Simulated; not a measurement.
A sound run on Gd (Im-3m), total moment held at 8.42 μB (DFT, PBE, PAW with the program's default frozen-core files, scalar-relativistic):

```yaml
crystal:
  lattice:
    - [-2.025, 2.025, 2.025]
    - [2.025, -2.025, 2.025]
    - [2.025, 2.025, -2.025]
  atoms:
    - { symbol: Gd, position: [0.0, 0.0, 0.0], spin: 8.42 }
magnetization:
  spin_polarized: true
  initial_magnetization: 8.42
  spin_locking: { lock_magnetization: hard }
kpoints:
  mp_grid: { grid: [11, 11, 11] }
scf:
  occupations: { method: fermi_dirac, width: 0.03 }
hamiltonian:
  xc: pbe
  pseudopotentials: { kind: paw }
output:
  forces: true
  stress: true
  eigenvalues: true
```

It converged in 9 iterations. Site moments (μB): Gd 7.78. Cell moment 8.42 μB. Pressure 1.24 GPa.

The input is then changed, output keys apart:

```diff
+  symmetry: { detect: false }
-  mp_grid: { grid: [11, 11, 11] }
+  mp_grid: { grid: [9, 9, 9] }
```

Question: What does the program do with it?

Answer: Self-consistency was reached. Free energy -9332.0308 eV against -9332.0326 eV, cell moment 8.42 μB, pressure 1.18 GPa. These settings were drawn wide on purpose, so the numbers show their effect and aren't offered as converged values.
```
Warning: where an SCF of this run starts from atoms to list the orders of its open shells, Gd (site 0, from 0) starts with 6.64 μB on its 4f shell and 0.64 μB on its 5d shell, in the place of the 8.42 μB that the deck gives it: its open shells can hold no more by Hund's first rule. To start from spheres of the given moment, type scf.initial_density.shell_occupations: []
Warning: output.stress: scf.convergence.dr2_threshold = 1e-7 eV (the SCF's general default) is looser than the 1e-10 eV advised for a printed stress (1e-10 eV for each atom of the cell: 1). What an SCF threshold leaves in a stress goes as its square root, and in the free energy as the threshold itself, and one threshold admits the most on a small cell: of the crystals measured, under no hybrid fun …
Engine: dft
Pseudopotentials: kind: paw
Pseudopotential: Gd, paw, valence charge 18, recommended cutoff 420 eV (normal), Gd.paw
Functional definition: PBE
  parameter kappa = 0.804
  parameter beta = 0.06672455060314922
  exchange = pbe_x(kappa = kappa, mu = beta*pi^2/3)
  correlation = pbe_c(beta = beta)
Crystal: 1 atoms, lattice volume = 33.215 Å³
Basis set: ecut = 420 eV, 627 PW (Γ), exchange–correlation on 48×48×48 points (8 copies of the dense FFT grid, shifted against one another)
Bands: 18, of which v1, the nominal top of the filled ones, is band 9 counted from 1 (8 counted from 0)
Symmetry: 1 space group operations
k-points: 365 of 729 (time reversal used)
Non-local potential: Gd, projectors of the file, l = 0: 3, l = 1: 2, l = 2: 2, l = 3: 3
PAW form: soft (Blöchl's): semilocal exchange-correlation on the pseudo side does not see the compensation charge
PAW one-centre angular grid: Gd, 590 points (default); XC on 64 Gauss nodes
Initial density: superposition of atomic densities (chi_scale 0.1, normalization cell)
[...]
  E_aug_tail   = 0.000000  (compensation charges beyond the density's cutoff)
  E_ewald      = -2096.146859
  E_smearing   = -0.006636  (= −TS)
  E_closure    = 0.000000  (closes the sum)
  Σ components = -9332.030824   (vs F -9332.030824, Δ=0.00e0)
--- Forces (eV/Å), atoms counted from 1 ---
  atom   1  Gd     0.00000001     0.00000000    -0.00000002
  max |Σ_I F_I| component: 2.40e-8 eV/Å
--- Stress (GPa, compression-positive) ---
        1.176111      -0.000000       0.000000
       -0.000000       1.176094      -0.000000
        0.000000      -0.000000       1.176093
  P = ⅓ Tr σ = 1.1761 GPa (11.761 kbar)
--- Band table (eV; the first three rows and the last of 730) ---
  k-point 0 ↑: bands = ["-33.2151", "-10.2740", "-10.2740", "-10.2740", "6.8836", "7.1198", "7.1198", "7.1198", "7.2504", "7.2504", "7.2504", "7.2902", "13.3118", "13.3118", "13.3118", "15.5244", "15.5244", "22.3075"]
  k-point 1 ↑: bands = ["-33.2074", "-10.3610", "-10.3010", "-10.2744", "7.1241", "7.1280", "7.1300", "7.2288", "7.2418", "7.2453", "7.2463", "7.2773", "13.0724", "13.1997", "13.6784", "15.1985", "15.5313", "22.6130"]
  k-point 2 ↑: bands = ["-33.1877", "-10.5741", "-10.3687", "-10.2755", "7.1323", "7.1515", "7.1574", "7.2170", "7.2178", "7.2393", "7.2659", "8.1368", "12.5441", "12.7100", "14.7250", "15.0770", "15.6177", "22.6852"]
  k-point 364 ↓: bands = ["-29.8151", "-8.2650", "-7.8359", "-7.7242", "11.2982", "12.4226", "12.4271", "12.5206", "12.5679", "12.5935", "12.6313", "12.6576", "13.4346", "13.5799", "17.2203", "17.5434", "19.1588", "23.0570"]
```

Of two timed runs behind this, the shorter needed 5.9 s of wall time and the longer 70 s, on one thread of Arm Neoverse V1. Launch command: `dft run input.yaml --threads 1 --pin off --max-ram 3072MiB --backend cpu --events-out ev --progress --plain --runs-dir out`. The hosts were shared, so the times are rough. The program was a development build.
